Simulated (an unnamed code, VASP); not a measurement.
## TiTe: VASP beside the unnamed code

```
Te Ti
1.0
     3.76357    0.00000    0.00000
    -1.88178    3.25935    0.00000
     0.00000    0.00000    6.27229
Te Ti
2 2
Direct
  0.66667 0.33333 0.75000
  0.33333 0.66667 0.25000
  0.00000 0.00000 0.50000
  0.00000 0.00000 0.00000
```

Change from the starting cell: volume scaled by 0.94.

Alike in both runs: task single point; functional PBE; k mesh 8 × 8 × 4; occupations fermi-dirac, width 0.05 eV; no spin polarisation.

|  | VASP | unnamed code |
| --- | --- | --- |
| version | VASP 6.6.1 | unnamed code |
| potentials or method | VASP PAW PBE potentials, release 64 (Te, Ti_sv) | unnamed-code PAW |
| plane-wave cutoff (eV) | 520 | 420 |
| valence electrons in the cell | 36 | 56 |

```tsv
	VASP	unnamed code	unnamed code less VASP
gap on the k mesh at the Fermi level (eV)	none	none	-
pressure (GPa)	16.2	16.2	+0.05
largest component of the traceless stress (GPa)	5.47	5.46	-0.011
```

A gap of «none» marks a metal or a gap that the smearing closes. With one functional, cell and mesh, what is left measures potentials, basis and numerics. The two sets of potentials don't hold the same shells in valence.

Spin-orbit coupling is left out, which matters for the levels of Te.

Cost of the runs:

|  | VASP | unnamed code |
| --- | --- | --- |
| wall time | not given | 2 s |
| run on | 1 core | 2 threads |
| processor | Intel Xeon Platinum 8559C (Emerald Rapids) | Arm Neoverse V1 |
| launch command | `mpirun -np 1 vasp_std > vasp.out` | `dft run input.yaml --threads 2 --pin off --max-ram 5120MiB --backend cpu --events-out ev --progress --plain --runs-dir out` |

Each run was timed once on a host shared with other jobs, which can slow it. A time includes anything else that the run computed. The unnamed code was a development build.
